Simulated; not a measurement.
Space group Pm-3m (No. 221). a = 3.264 Å, b = 3.264 Å, c = 3.264 Å, α = 90.00°, β = 90.00°, γ = 90.00°
| atom | site | symmetry | x | y | z |
| --- | --- | --- | --- | --- | --- |
| Ti | 1b | m-3m | 0.5000 | 0.5000 | 0.5000 |
| Au | 1a | m-3m | 0.0000 | 0.0000 | 0.0000 |

Equation of state of this TiAu structure (not necessarily the ground state), with shape and atoms relaxed at each volume where symmetry leaves them free. It has no gap at any of these volumes. Computed with DFT PBE, scalar-relativistic, plane waves, PAW.

Cutoff 420 eV; k points 14×14×14 on the computed 2-atom cell (Γ-centred); Gaussian smearing, width 0.10 eV; no spin polarisation.

```csv
V (Å³/atom),E − E(largest V) (meV/atom),P (GPa)
15.295,74.99,24.39
15.817,8.69,16.63
16.338,-34.35,10.10
16.859,-57.82,4.60
17.381,-64.81,-0.03
17.902,-57.96,-3.92
18.424,-39.49,-7.18
19.119,0.00,-10.72
```

Q: Fit a third-order Birch–Murnaghan equation to E(V).

A: V0 = 17.37 Å³/atom, B0 = 142 GPa, B0' = 4.8.

Spin-orbit coupling is left out, which matters for the bands of heavy elements. Spin polarisation was left out, and a magnetic state may lie lower.

Wall time of the runs with 2 atoms in the input, where recorded: PBE cell relaxation, 4.1 s on 2 threads of AMD EPYC 9R45 (Zen 5); PBE single point (7 runs), 3.6 to 4.7 s each on one thread (processor not recorded). This isn't a like-for-like benchmark. Some hosts were shared with other jobs. The program was a development build.
